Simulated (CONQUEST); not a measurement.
TaP under changes of volume

One of the cells (15.756 Å³/atom); the others are scaled copies at fixed shape and fractional positions:

```xyz
8
Lattice="3.3250 0.0000 0.0000 0.0000 3.3250 0.0000 0.0000 0.0000 11.4014" Properties=species:S:1:pos:R:3 pbc="T T T"
Ta    0.0000    0.0000    8.5463
Ta    1.6625    1.6625    2.8456
Ta    0.0000    1.6625   11.3967
Ta    1.6625    0.0000    5.6960
P     0.0000    0.0000    1.8974
P     1.6625    1.6625    7.5981
P     0.0000    1.6625    4.7477
P     1.6625    0.0000   10.4484
```

The cell is a database's computed one.

- Program: CONQUEST 1.3
- Functional: PBE
- Potentials or basis: PseudoDojo NC PBE, DZP, grid of 32 × 32 × 108 points
- k mesh: 8 × 8 × 3
- Occupations: fermi-dirac, width 0.05 eV
- Spin: no spin polarisation

```tsv
volume (Å³/atom)	energy over the lowest point (meV/atom)	pressure (GPa)	largest force (eV/Å)
14.811	?	?	?
15.126	33.13	13.0	0.055
15.441	12.65	8.0	0.041
15.756	1.80	3.1	0.036
16.071	0.00	-1.1	0.026
16.386	6.10	-4.8	0.022
16.702	18.52	-8.0	0.016
```

Question: What does the run at 14.811 Å³/atom give?

Answer: Energy over the lowest point 64.22 meV/atom; pressure 18.7 GPa; largest force 0.071 eV/Å.

Worked out: A Birch-Murnaghan fit of order 3 (a polynomial in V^(-2/3)) to the other rows has its minimum at 15.98 Å³/atom with B0 = V·E''(V) = 206 GPa and B' = 5.9 at fixed shape and positions, which overstates the stiffness. It gives 65.33 meV/atom at 14.811 Å³/atom, against the run's 64.22, and -dE/dV = 19.5 GPa, against 18.7.

Energies are extrapolated to zero smearing.

Caveats: the basis of atomic orbitals isn't converged, which shifts pressures, moduli and gaps.

Cost: 7 timed runs behind this (PBE equation of state) took 1.8 to 2 min of wall time each (median 1.9 min), on one thread of Intel Xeon Platinum 8581C (Emerald Rapids). Launch command: `OMP_NUM_THREADS=1 Conquest`. The hosts were shared with other jobs, which can slow a run.
